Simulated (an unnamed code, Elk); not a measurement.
**What spin–orbit coupling does to the bands of Ag**

```
CELL_PARAMETERS angstrom
0.00000 2.04310 2.04310
2.04310 0.00000 2.04310
2.04310 2.04310 0.00000
ATOMIC_POSITIONS crystal
Ag 0.00000 0.00000 0.00000
```

The cell is COD entry 9008459, as deposited and not checked against the literature; nothing was relaxed.

Levels of theory: DFT, PBE, all-electron APW+lo, Dirac cores, scalar-relativistic bands (Elk 11.2.3 with local patches); DFT, PBE, all-electron APW+lo, Dirac cores, scalar-relativistic bands with second-variational spin-orbit coupling (Elk 11.2.3 with local patches).

Settings: a Γ-centred 14×14×14 k mesh, Fermi–Dirac smearing of 0.0816 eV, R·Kmax = 8 on the mean sphere radius, lmax = 10, no spin polarisation; the unnamed code's LAPW agrees with Elk's plain run of this crystal in finding no gap (where the two part, Elk's levels and gaps are left out).

Levels between -6 and 4 eV, each run counted from its own valence-band top where it has a gap, else its Fermi level. Scalar levels are listed once for both spins; with the coupling every spinor state is counted. Levels near the edges of the range can cross them.

(1) At Γ (0.000, 0.000, 0.000) the scalar-relativistic levels are -4.71 (×3), -3.67 (×2). What are they with spin–orbit coupling?

(2) At W (0.500, 0.250, 0.750) the scalar-relativistic levels are -5.60, -4.98 (×2), -3.67, -2.65. What are they with spin–orbit coupling?

(3) At L (0.500, 0.500, 0.500) the scalar-relativistic levels are -4.74 (×2), -2.88 (×2), -0.36, 3.67. What are they with spin–orbit coupling?

## Answers

(1) -4.90 (×4), -4.51 (×2), -3.62 (×4).

(2) -5.66 (×2), -5.13 (×2), -4.91 (×2), -3.64 (×2), -2.65 (×2).

(3) -4.98 (×2), -4.56 (×2), -2.98 (×2), -2.76 (×2), -0.36 (×2), 3.67 (×2).

Wall time: unnamed code, 9.8 s on one thread (processor not recorded). Time covers all that its run computed. Some hosts were shared, so times are rough. The unnamed code was a development build.
